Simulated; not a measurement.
**EuAl2Ga2 (I4/mmm): other levels of theory at one geometry**

An exercise on one series of results from a longer session: the logs are not shown, and one member is left open.

Computed with an electronic-structure code (DFT at several levels, plane waves, PAW, unless a step's input says otherwise).

### Starting point

Symmetry: I4/mmm, No. 139, tetragonal system. Conventional cell: a = 4.332 Å, b = 4.332 Å, c = 11.110 Å, α = 90.00°, β = 90.00°, γ = 90.00°. Around Al (site symmetry -4m2) lie 4 Ga at 2.64 Å. Eu (site symmetry 4/mmm) has 8 Ga at 3.32 Å and 8 Al at 3.52 Å in its first shell of neighbours. Ga (site symmetry 4mm) is surrounded by 1 Ga at 2.55 Å and 4 Al at 2.64 Å.

Structure file:

```
CELL_PARAMETERS angstrom
-2.16577 2.16577 5.55507
2.16577 -2.16577 5.55507
2.16577 2.16577 -5.55507
ATOMIC_POSITIONS crystal
Al 0.75000 0.25000 0.50000
Al 0.25000 0.75000 0.50000
Eu 0.00000 0.00000 0.00000
Ga 0.61460 0.61460 0.00000
Ga 0.38540 0.38540 0.00000
```

An earlier run at PBE+U (U_eff = 6 eV on Eu 4f) left this cell at 20.845 Å³/atom and 0.00 GPa (8×8×8 mesh), a metal on this mesh, spin moments in the atoms' spheres Eu 6.94 μB.

Levels to run: PBE+U with U = 7 eV on Eu 4f; PBE+U with U = 3 eV on Eu 4f; PBE+U+SOC with U = 6 eV on Eu 4f, moments along [001]; HSE06. Hardware: 4 threads of Arm Neoverse V2, shared host.

Set-up of the first run:

Input file input.yaml:

```yaml
crystal:
  lattice:
    - [-2.1657731471, 2.1657731471, 5.5550689241]
    - [2.1657731471, -2.1657731471, 5.5550689241]
    - [2.1657731471, 2.1657731471, -5.5550689241]
  atoms:
    - { symbol: Al, position: [0.75, 0.25, 0.5] }
    - { symbol: Al, position: [0.25, 0.75, 0.5] }
    - { symbol: Eu, position: [0.0, 0.0, 0.0], spin: 7.63 }
    - { symbol: Ga, position: [0.6145964224, 0.6145964224, 0.0] }
    - { symbol: Ga, position: [0.3854035776, 0.3854035776, 0.0] }
basis:
  ecutwfc: 420
  ecutrho_ratio: 4
kpoints:
  mp_grid: { grid: [8, 8, 8] }
hamiltonian:
  xc: pbe
  hubbard: { sites: [{ species: Eu, l: f, u_eff: 7.0 }] }
scf:
  occupations: { method: gaussian, width: 0.05 }
  lower_state_search: "off"
output:
  forces: true
  stress: true
  eigenvalues: true
  populations: true
  hubbard: { sites: [{ species: Eu, l: f }] }
  dos: { projected: true, de: 0.02 }
magnetization:
  spin_polarized: true
checkpoint:
  read: start.run
  write: ck
  compress: false
  write_wavefunctions: false
  write_every: 100000
```

start.run holds the state of a PBE+U run on this cell.

Started as:

```
> dft run input.yaml --threads 4 --pin off --max-ram 7168MiB --backend cpu --events-out ev --progress --plain --runs-dir out
```

Among the steps run: PBE+U with U = 7 eV on Eu 4f; PBE+U with U = 3 eV on Eu 4f; Seeding on a coarse mesh: PBE+U+SOC with U = 6 eV on Eu 4f, moments along [001]; PBE+U+SOC with U = 6 eV on Eu 4f, moments along [001]; HSE06; Seeding on a coarse mesh: PBE+U+SOC with U = 6 eV on Eu 4f, moments along [111].

One of the session's tables, all rows but one given; the rest of the session is left out.

```
                                                level  pressure (GPa)
                         PBE+U with U = 6 eV on Eu 4f             0.0
                         PBE+U with U = 3 eV on Eu 4f               ?
                         PBE+U with U = 7 eV on Eu 4f             0.1
PBE+U+SOC with U = 6 eV on Eu 4f, moments along [001]            -0.1
                                                HSE06            -0.7
```

Estimate the missing values for PBE+U with U = 3 eV on Eu 4f.

The run gave: pressure (GPa): -0.5. In the column «pressure (GPa)» it lies between HSE06 (-0.7) and PBE+U+SOC with U = 6 eV on Eu 4f, moments along [001] (-0.1).

The pressure runs from -0.7 GPa (HSE06) to 0.1 GPa (PBE+U with U = 7 eV on Eu 4f); a negative pressure means that level wants a smaller cell, a positive one a larger cell. The runs with HSE06 read the same PAW datasets as PBE, not ones made for them. Runs that start from the base's state can stay on it, so another U may have a lower state that wasn't reached. Total energies of different levels have different zeros and can't be compared.

Limits of these values: Warnings in the runs' records: filled band counts differ across k points, stress scf threshold loose, stability check not made, stress exchange threshold loose.

Timing: 7 timed runs behind this (inputs of 5 atoms) took 8.8 s to 9.7 min of wall time each (median 51 s), on 4 threads of Arm Neoverse V2. Of these: PBE+U single point (2 runs), 8.8 to 12 s each; PBE+U single point with spin-orbit coupling (3 runs), 47 to 93 s each; HSE06 single point, 9.7 min. This isn't a like-for-like benchmark. The machines were shared, and the program was a development build.
